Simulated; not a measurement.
# HfSiPt: reading a single point

```
Si Hf Pt
1.0
     6.64501    0.00000    0.00000
     0.00000    3.93993    0.00000
     0.00000    0.00000    7.61604
Si Hf Pt
4 4 4
Direct
  0.75730 0.25000 0.62230
  0.74270 0.75000 0.12230
  0.25730 0.25000 0.87770
  0.24270 0.75000 0.37770
  0.02570 0.25000 0.17790
  0.47430 0.75000 0.67790
  0.52570 0.25000 0.32210
  0.97430 0.75000 0.82210
  0.14480 0.25000 0.56310
  0.35520 0.75000 0.06310
  0.64480 0.25000 0.93690
  0.85520 0.75000 0.43690
```

The numbers come from plane-wave PAW DFT: PBE, no spin polarisation, 420 eV, 5×9×5 Γ-centred k points, fermi-dirac occupations (width 0.1 eV). Nothing was relaxed.

Forces: The largest is on Si4 (and as large on other atoms): 0.19 eV/Å, components (-0.18, 0.00, -0.06). It makes 86° with the line to a nearest neighbour, Pt9 at 2.51 Å.
Charges: Bader charges in e: Hf +1.59, Si -0.21, Pt -1.38. In the mean Hf gives up most and Pt takes most.
Electronic structure: It is a metal, with about 1.4 states/eV a cell as the mean within 0.25 eV of the Fermi level, mostly Hf d (58 %), Pt d (23 %) and Si p (14 %).
Formation energy: -1.09 eV an atom against the elements' usual phases (free molecules for gases, crystals otherwise, with no correction for O₂ or N₂), so it is bound against them; other compounds may still compete. Relaxing would lower it.
Stress: The pressure is -3.7 GPa (compression positive), so with the atoms held at these fractions the cell would first shrink.

Origin: a database entry at a rescaled volume.

Timing: the run behind this (12 atoms in its input) needed 4.1 min on one thread (processor not recorded). The program was a development build.
